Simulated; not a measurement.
Runs of the program on SbAs. It takes space group R3m (No. 160, trigonal). Conventional cell: a = 4.065 Å, b = 4.065 Å, c = 11.150 Å, α = 90.00°, β = 90.00°, γ = 120.00°. Sb (site symmetry 3m) has 3 As at 2.73 Å as nearest neighbours. Around As (site symmetry 3m) lie 3 Sb at 2.73 Å. The cell is a database's computed one.

```tsv
task	level	potentials or basis	spin	cell	k mesh	cutoff (eV)	smearing	pressure (GPa)	relaxed volume (Å³/atom)	largest force (eV/Å)
relaxation of cell and atoms	PBEsol+D3(BJ)	all-electron LAPW, scalar-relativistic	off	relaxed	8 × 8 × 8	-	fermi-dirac 0.05 eV	0.0	(b)	0.01
relaxation of cell and atoms	PBEsol+D4	all-electron LAPW, scalar-relativistic	off	relaxed	8 × 8 × 8	-	fermi-dirac 0.05 eV	0.0	24.21	-
band structure	revPBE	all-electron LAPW, scalar-relativistic	off	as given	8 × 8 × 8	251	fermi-dirac 0.05 eV	2.2	-	(a)
relaxation of cell and atoms	RPBE+D4	all-electron LAPW, scalar-relativistic	off	relaxed	8 × 8 × 8	-	fermi-dirac 0.05 eV	0.0	24.09	-
```

Alike in all rows: basis error allowed 0.001 eV/atom.

Task: Estimate the missing entries.

Result: (a) 0.18; (b) 23.73.

Runs at the PBE level aren't shown here.

Timing: 4 timed runs behind this (inputs of 2 atoms) needed 62 s to 6.5 min of wall time each, on one thread of Intel Xeon at 2.5 GHz (Skylake/Cascade Lake). Of these: revPBE band structure, 62 s; PBEsol+D3(BJ) cell relaxation, 6.5 min. Each time covers all that its run computed. The hosts were shared, and the program was a development build.
